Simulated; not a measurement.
# ZrO2: stress in a strained cell, part 2 of 2

ZrO2 is deformed so: equal xx and yy strain of +2 %. What stress and forces result, by LAPW, PAW and all-electron datasets made for the crystal?

DFT PBEsol; a database cell (COD). «Crystal datasets» are all-electron PAW datasets made for this crystal.

### 5 Datasets made for this crystal

input.yaml

```yaml
crystal:
  lattice:
    - [3.668022, 0.0, 0.0]
    - [0.0, 3.668022, 0.0]
    - [0.0, 0.0, 5.177]
  atoms:
    - { symbol: Zr, position: [0.0, 0.0, 0.0] }
    - { symbol: Zr, position: [0.5, 0.5, 0.5] }
    - { symbol: O, position: [0.0, 0.5, 0.203] }
    - { symbol: O, position: [0.0, 0.5, 0.703] }
    - { symbol: O, position: [0.5, 0.0, 0.297] }
    - { symbol: O, position: [0.5, 0.0, 0.797] }
kpoints:
  mp_grid: { grid: [6, 6, 4] }
scf:
  occupations: { method: fermi_dirac, width: 0.01 }
hamiltonian:
  xc: pbesol
  pseudopotentials: { kind: all_electron, datasets: crystal }
output:
  forces: true
  stress: true
  eigenvalues: true
  efg: { contact_densities: true }
```

On the command line:

```sh
$ dft run input.yaml --threads 2 --pin off --max-ram 8192MiB --backend cpu --events-out ev --progress --plain --runs-dir out
```

Standard output:

```text
hamiltonian.pseudopotentials.datasets: crystal makes datasets for this crystal and solves the spheres of its atoms anew in each pass: cutoff 380.0 eV, the density's 1520.0 eV; for an error of 0.50 meV an atom under PBE, 3.0 meV for the cell; an energy difference from a run of another recipe may be off by several times the error for the cell, under r2SCAN by more, where some 0.1 meV an atom stays at smaller errors; O in spheres of 0.995 Å, 6 of its electrons in bands; Zr in spheres of 1.111 Å, 12 of its electrons in bands
Zr: output.efg is read without spin–orbit coupling, which moves field gradients at and beside such atoms by some per cent and up to a factor of two; PAW files take it under magnetization.noncollinear and magnetization.spin_orbit
Engine: dft
Pseudopotentials: kind: all_electron
Pseudopotential: Zr, paw, valence charge 12, recommended cutoff 380 eV (normal), Koelling and Harmon's equation, gaussian nucleus
Pseudopotential: O, paw, valence charge 6, recommended cutoff 380 eV (normal), Koelling and Harmon's equation, gaussian nucleus
Functional definition: PBEsol
  exchange = pbesol_x
  correlation = pbesol_c
Crystal: 6 atoms, lattice volume = 69.653 Å³
Basis set: ecut = 380 eV, 1149 PW (Γ), exchange–correlation on 48×48×72 points (8 copies of the dense FFT grid, shifted against one another)
Bands: 30, of which v1, the nominal top of the filled ones, is band 24 counted from 1 (23 counted from 0)
Symmetry: 16 space group operations
Space group: P42/nmc (ITA 137), of the structure as read, at distance tolerance 4.1e-5 Å
k-points: 30 of 144
Non-local potential: Zr, projectors of the file, l = 0: 2, l = 1: 2, l = 2: 1
Non-local potential: O, projectors of the file, l = 0: 1, l = 1: 2
PAW form: soft (Blöchl's): semilocal exchange-correlation on the pseudo side does not see the compensation charge
PAW one-centre angular grid: Zr, 590 points (default); XC on its mesh's 1821 points in the sphere
PAW one-centre angular grid: O, 110 points (default); XC on its mesh's 1943 points in the sphere
Initial density: superposition of atomic densities (neutral atoms: chi_scale 0, normalization atom)
Initial wavefunctions: pseudopotential atomic-orbital guess
Functional: x = pbesol(κ = 0.804, μ = 0.12345679012345678), c = pbesol(β = 0.046)
iter 1 solved again at ethr=5.97e-2 eV; its pass at ethr=1.00e-1 eV (dr2=2.86e1 eV) is discarded
SCF iter   1: F=—  HF=-203928.974072 eV  |F-HF|=—  |Δ(HF+E_count)|=         —  Δρ=1.96e-1  dr2=2.84e1  ethr=5.97e-2  ⟨swp⟩=2.0  Hψ=4347  notcnv=0
preconditioner: auto → Resta (q_TF=auto, 2.564 Å⁻¹)  ε∞=3.6  [insulator: Δε(μ)=7.029 eV  Ē_g=18.147 eV  σ=0.010 eV  W_gap=1.00  n_scr=20 (ndim 8)  ℏωp=29.5 eV  f_vac=0.000  D(μ)=0.00/eV (n_scr^D=0)  ε∞_Penn≈3.6]
iter 2 solved again at ethr=2.11e-3 eV; its pass at ethr=5.91e-2 eV (dr2=1.01e0 eV) is discarded
SCF iter   2: F=—  HF=-203922.006914 eV  |F-HF|=—  |Δ(HF+E_count)|=    6.97e0  Δρ=6.08e-2  dr2=1.01e0  ethr=2.11e-3  ⟨swp⟩=3.1  Hψ=4402  notcnv=0  defer=6
SCF iter   3: F=—  HF=-203921.698189 eV  |F-HF|=—  |Δ(HF+E_count)|=   3.09e-1  Δρ=2.80e-2  dr2=3.45e-1  ethr=2.10e-3  ⟨swp⟩=3.0  Hψ=1933  notcnv=0  defer=3
SCF iter   4: F=—  HF=-203921.635797 eV  |F-HF|=—  |Δ(HF+E_count)|=   6.24e-2  Δρ=4.53e-3  dr2=1.19e-2  ethr=7.18e-4  ⟨swp⟩=3.5  Hψ=2003  notcnv=0  defer=21
SCF iter   5: F=—  HF=-203921.642206 eV  |F-HF|=—  |Δ(HF+E_count)|=   6.41e-3  Δρ=1.68e-3  dr2=1.79e-3  ethr=2.47e-5  ⟨swp⟩=4.8  Hψ=2585  notcnv=0  defer=24
SCF iter   6: F=—  HF=-203921.642325 eV  |F-HF|=—  |Δ(HF+E_count)|=   1.19e-4  Δρ=4.53e-4  dr2=1.74e-4  ethr=3.73e-6  ⟨swp⟩=4.1  Hψ=2531  notcnv=0  defer=10
SCF iter   7: F=—  HF=-203921.642402 eV  |F-HF|=—  |Δ(HF+E_count)|=   7.71e-5  Δρ=9.35e-5  dr2=9.52e-6  ethr=3.62e-7  ⟨swp⟩=3.1  Hψ=1973  notcnv=0  defer=2
SCF iter   8: F=—  HF=-203921.642406 eV  |F-HF|=—  |Δ(HF+E_count)|=   4.09e-6  Δρ=4.84e-5  dr2=1.86e-6  ethr=1.98e-8  ⟨swp⟩=3.0  Hψ=1803  notcnv=0  defer=2
SCF iter   9: F=-203921.642406 eV  HF=-203921.642406 eV  |F-HF|=1.89e-8  |Δ(HF+E_count)|=   1.10e-7  Δρ=7.96e-6  dr2=3.66e-8  ethr=3.87e-9  ⟨swp⟩=4.0  Hψ=2050  notcnv=0  defer=2
SCF 1 converged in 9 iterations: F = -203921.642401 eV  dr2 = 3.66e-8
  Residual-converged pass: ⟨swp⟩=4.6  Hψ=2870  notcnv=0  max |occ|·‖R‖ = 6.6e-6 eV (tolerance 6.7e-6 eV)  dr2=4.20e-8  dr2_onsite=1.70e-8  max |Δocc| = 0.0e0
SCF converged after 9 iterations
Free energy (F): -203921.642401 eV
Harris-Foulkes:  -203921.642401 eV  (|F-HF|=1.89e-8)
Internal energy: -203921.642401 eV  (E = F + TS)
E sigma→0 (E₀):  -203921.642401 eV
Past the cutoff: the bands carry plane waves up to 1.75 times it, of which those up to 1.5 times it add -0.000123 eV an atom, each by itself; the spheres take 0.000143 eV an atom off the energy for waves past 1.75 times it
By the cutoff:   a pressure is off by up to 0.006 GPa (1.2 times the spheres' own share and the shells' term, over an atom's volume, and 0.004 GPa: a bound that held against runs at twice the plane waves)
Past the cutoffs: a stress includes 0.0018 GPa for waves and charges beyond them, in addition to the slope of what the spheres take
In the spheres:  the bands' charges fall short by 1.5e-6 e at most (sound up to 1e-3)
Fermi energy:    13.723229 eV
--- Per-component energies (eV) ---
  The terms above E_closure are by the made datasets' own strengths, without shells solved beside the bands.
--- Forces (eV/Å), atoms counted from 1 ---
  atom   1  Zr     0.00000000     0.00000000     0.00000000
  atom   2  Zr     0.00000000     0.00000000     0.00000000
  atom   3  O      0.00000000     0.00000000    -0.17263881
  atom   4  O      0.00000000     0.00000000    -0.17263881
  atom   5  O      0.00000000     0.00000000     0.17263881
  atom   6  O      0.00000000     0.00000000     0.17263881
  max |Σ_I F_I| component: 1.36e-19 eV/Å
--- Stress (GPa, compression-positive) ---
      -13.798571       0.000000       0.000000
        0.000000     -13.798571       0.000000
        0.000000       0.000000      -5.369586
  P = ⅓ Tr σ = -10.9889 GPa (-109.889 kbar)
--- PAW observables at the nuclei: V_zz in 10²¹ V/m², potentials from the cell's mean, atoms counted from 1 ---
  atom   1  Zr V_zz =    +5.377618   η = 0.0000   by run symmetry: allowed
            electrostatic potential = -5923.542154 V   contact ρ = 489781.207858 e/Å³
  atom   2  Zr V_zz =    +5.377618   η = 0.0000   by run symmetry: allowed
            electrostatic potential = -5923.542154 V   contact ρ = 489781.207858 e/Å³
  atom   3  O  V_zz =    +1.098396   η = 0.5961   by run symmetry: allowed
            electrostatic potential = -626.643156 V   contact ρ = 2143.862931 e/Å³
  atom   4  O  V_zz =    +1.098396   η = 0.5961   by run symmetry: allowed
            electrostatic potential = -626.643156 V   contact ρ = 2143.862932 e/Å³
  atom   5  O  V_zz =    +1.098396   η = 0.5961   by run symmetry: allowed
            electrostatic potential = -626.643156 V   contact ρ = 2143.862931 e/Å³
  atom   6  O  V_zz =    +1.098396   η = 0.5961   by run symmetry: allowed
            electrostatic potential = -626.643156 V   contact ρ = 2143.862932 e/Å³
--- Band table (eV; the first three rows and the last of 30) ---
  k-point 0: bands = ["-35.7065", "-35.6589", "-14.1971", "-13.7372", "-13.7372", "-13.6282", "-13.5955", "-13.5955", "-5.5779", "-4.4163", "-3.7641", "-3.4172", "6.8782", "7.2678", "7.4221", "7.4221", "9.3349", "9.3349", "10.5140", "10.5140", "11.4323", "11.6268", "11.6268", "11.8299", "15.5223", "16.0801", "16.6788"]
  k-point 1: bands = ["-35.6995", "-35.6659", "-14.1225", "-13.7216", "-13.7168", "-13.7168", "-13.6164", "-13.6164", "-5.3303", "-4.2859", "-4.0607", "-3.5781", "7.4017", "7.5812", "7.5812", "7.8270", "8.7982", "8.7982", "10.4999", "10.9436", "10.9436", "10.9578", "11.6752", "11.6752", "15.6823", "16.3168", "16.5814"]
  k-point 2: bands = ["-35.6827", "-35.6827", "-13.9313", "-13.9313", "-13.6701", "-13.6701", "-13.6635", "-13.6635", "-4.7171", "-4.7171", "-3.9490", "-3.9490", "7.9681", "7.9681", "8.1660", "8.1660", "8.7833", "8.7833", "9.2611", "9.2611", "11.2423", "11.2423", "11.7235", "11.7235", "16.1018", "16.1018", "16.7148"]
  k-point 29: bands = ["-35.6568", "-35.6568", "-14.0237", "-14.0237", "-14.0237", "-14.0237", "-13.7594", "-13.7594", "-3.9056", "-3.9056", "-3.9056", "-3.9056", "7.6479", "7.6479", "7.9639", "7.9639", "10.0490", "10.0490", "10.0490", "10.0490", "10.3545", "10.3545", "11.6937", "11.6937", "16.6270", "16.6270", "17.1655"]
```

Wall time 4.6 s (2 threads of Intel Xeon 6975P-C (Granite Rapids), shared host); peak memory 0.62 GiB.

Result: pressure -10.99 GPa; gap on the k mesh 3.62 eV; largest force 0.173 eV/Å; Vzz Zr1 5.38 (η = 0.00), O3 1.10 (η = 0.60) (10²¹ V/m²).

### 6 Stress and forces compared

Stress (GPa, compression positive):

| method | xx | yy | zz | yz | xz | xy |
| --- | --- | --- | --- | --- | --- | --- |
| LAPW | -13.80 | -13.80 | -5.37 | 0.00 | 0.00 | 0.00 |
| PAW | -13.78 | -13.78 | -5.37 | 0.00 | 0.00 | 0.00 |
| crystal datasets | -13.80 | -13.80 | -5.37 | 0.00 | 0.00 | 0.00 |

Forces (eV/Å):

| atom | LAPW x | LAPW y | LAPW z | PAW x | PAW y | PAW z | crystal datasets x | crystal datasets y | crystal datasets z |
| --- | --- | --- | --- | --- | --- | --- | --- | --- | --- |
| Zr1 | 0.000 | 0.000 | 0.000 | 0.000 | 0.000 | 0.000 | 0.000 | 0.000 | 0.000 |
| Zr2 | 0.000 | 0.000 | 0.000 | 0.000 | 0.000 | 0.000 | 0.000 | 0.000 | 0.000 |
| O3 | 0.000 | 0.000 | -0.173 | 0.000 | 0.000 | -0.171 | 0.000 | 0.000 | -0.173 |
| O4 | 0.000 | 0.000 | -0.173 | 0.000 | 0.000 | -0.171 | 0.000 | 0.000 | -0.173 |
| O5 | 0.000 | 0.000 | 0.173 | 0.000 | 0.000 | 0.171 | 0.000 | 0.000 | 0.173 |
| O6 | 0.000 | 0.000 | 0.173 | 0.000 | 0.000 | 0.171 | 0.000 | 0.000 | 0.173 |

| method | pressure (GPa) | gap on the k mesh (eV) | largest force (eV/Å) | Vzz Zr1 (10²¹ V/m²) | Vzz O3 (10²¹ V/m²) | SCF cycles, all passes |
| --- | --- | --- | --- | --- | --- | --- |
| LAPW | -10.99 | 3.62 | 0.173 | – | – | 10 |
| PAW | -10.98 | 3.62 | 0.171 | 5.33 | 1.09 | 7 |
| crystal datasets | -10.99 | 3.62 | 0.173 | 5.38 | 1.10 | 9 |

### 7 What came out

The summary covers parts 1 to 2.

```
                                 quantity                                                 value
                                 pressure  LAPW -10.99, PAW -10.98, crystal datasets -10.99 GPa
largest shear or deviatoric stress (LAPW)                                              5.62 GPa
```

**Reading.** The largest part of the stress beyond the pressure is 5.62 GPa in size, in the zz component; the atoms are carried along and not relaxed. No run of the undeformed cell stands beside it, so the pressure holds what the given cell had before the change. PAW: stress within 0.02 GPa of LAPW, forces within 2 meV/Å. Crystal datasets: stress within 0.01 GPa of LAPW, forces within 1 meV/Å.
